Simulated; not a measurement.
**Energy against total moment in NiSe**

The cell (4 atoms) is NiSe as a measured crystal structure (space group P6_3/mmc). The computed pressure is over 10 GPa in size, so the cell is far from the computed equilibrium volume (the chosen U may not suit it). Source: COD entry 9008904, which need not be the ambient phase.

```yaml
crystal:
  lattice:
    - [3.66130, 0.00000, 0.00000]
    - [-1.83065, 3.17078, 0.00000]
    - [0.00000, 0.00000, 5.35620]
  atoms:
    - { symbol: Ni, position: [0.00000, 0.00000, 0.00000] }
    - { symbol: Ni, position: [0.00000, 0.00000, 0.50000] }
    - { symbol: Se, position: [0.33333, 0.66667, 0.25000] }
    - { symbol: Se, position: [0.66667, 0.33333, 0.75000] }
```

Numbers behind element symbols give the atom's place in this list.

All numbers below come from DFT, PBE+U, PAW, plane waves, scalar-relativistic.

| Setting | Value |
| --- | --- |
| Hubbard term (Dudarev form) | U − J = 5.8 eV on Ni d, on Löwdin-orthonormalised all-electron atomic orbitals |
| Plane-wave cutoff | 420 eV |
| k-point mesh | 6×6×4 (Γ-centred) |
| Occupations | Fermi–Dirac smearing, 0.05 eV |
| Valence electrons | 68 |

The total moment includes the space between the atomic spheres.

A static U favours moments and orbital order; the result depends on U and need not be the measured state.

For a metal this mesh leaves errors of several meV/atom.

Each run fixes N↑ − N↓ and starts with that moment spread in parallel over the Ni atoms; no search for lower states follows. Energies are free energies per cell above the lowest run, the runs with a free moment included. A row is the solution that its start led to, not a proven minimum at that M. The run at M = 0 starts without moments and gives the spin-unpolarised solution; a state with cancelling moments wasn't tried, and may lie lower. The program warns that the SCF threshold is loose for stress, so pressures can be off by 0.1 GPa or more.

The run at M = 2.56 μB took 1.7 s on 2 threads of x86-64 server CPU (shared host), peak memory 0.51 GiB.

```csv
fixed M (μB/cell),F − F(lowest) (meV/cell),moments of Ni1 Ni2 Se3 Se4 (μB),pressure (GPa)
0.00,274,0.00 0.00 0.00 0.00,-0.5
0.64,236,0.33 0.33 -0.01 -0.01,0.3
1.28,171,0.65 0.65 -0.01 -0.01,2.9
1.92,63,0.89 0.89 0.04 0.04,5.5
2.56,17,1.11 1.11 0.10 0.10,8.7
3.19,1,1.30 1.30 0.18 0.18,12.3
3.83,53,1.47 1.47 0.27 0.27,15.9
4.47,980,1.61 1.61 0.36 0.36,19.2
5.11,2572,1.72 1.72 0.45 0.45,23.1
```

The lowest fixed-moment run is the one at M = 3.19 μB (1 meV). With the constraint released: “parallel moments, free total moment [Ni1 2.00, Ni2 2.00 μB]” ends at 3.29 μB, 0 meV; “parallel moments scaled by 0.1, free total moment [Ni1 0.20, Ni2 0.20 μB]” ends at 3.29 μB, 0 meV. No free run was started from opposed moments.
